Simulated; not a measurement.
MgCd: all-electron results

```xyz
4
Lattice="4.9603 0.0000 0.0000 0.0000 3.2328 0.0000 0.0000 0.0000 5.2140" Properties=species:S:1:pos:R:3 pbc="T T T"
Mg    1.2401    1.6164    1.6328
Mg    3.7202    1.6164    3.5811
Cd    1.2401    0.0000    4.2622
Cd    3.7202    0.0000    0.9518
```

Atoms are numbered in the order listed.

Structure from Materials Project entry mp-11307 (possibly hypothetical), not relaxed further.

Levels of theory: DFT, r2SCAN, all-electron LAPW, scalar-relativistic; DFT, r2SCAN, PAW with the program's default frozen-core files, scalar-relativistic.

For LAPW: a Γ-centred 8×13×8 k mesh, Fermi–Dirac smearing of 0.05 eV, basis error target 1 meV/atom, no spin polarisation. PAW takes a cutoff of 500 eV at this cell (files made with PBE, cores remade for this functional). The runs share mesh, smearing and spin set-up. Values come from LAPW unless marked.

| Item | Value |
| --- | --- |
| Bader charges (from the PAW run) | Mg1 +1.47, Cd3 -1.47 e |
| Density of states at the Fermi level (0.2 eV bin) | 0.89 states/eV per cell |
| Band gap | none: bands cross the Fermi level, a metal |
| Volume per atom | 141.1 bohr³ |
| Pressure at this cell | -0.5 kbar |

Q: Predict this quantity. Stress xx, yy, zz (compression positive).

A: -0.16, 0.08, -0.07 GPa.

Q: Predict this quantity. Largest force.

A: 0.00050 Ha/bohr on Mg2.

Q: Give the computed value. Löwdin charges (with 2.35 e of the cell spilling out of the atomic basis, so their sizes and signs hang on that basis).

A: Mg1 0.71, Cd3 0.47 e.

Timing: of two timed runs behind this (inputs of 4 atoms), the shorter took 1.9 min of wall time and the longer 2.6 min, on one thread (processor not recorded). Launch command: `dft run input.yaml --threads 1 --pin off --max-ram 3072MiB --backend cpu --events-out ev --progress --plain --runs-dir out`. The program was a development build.
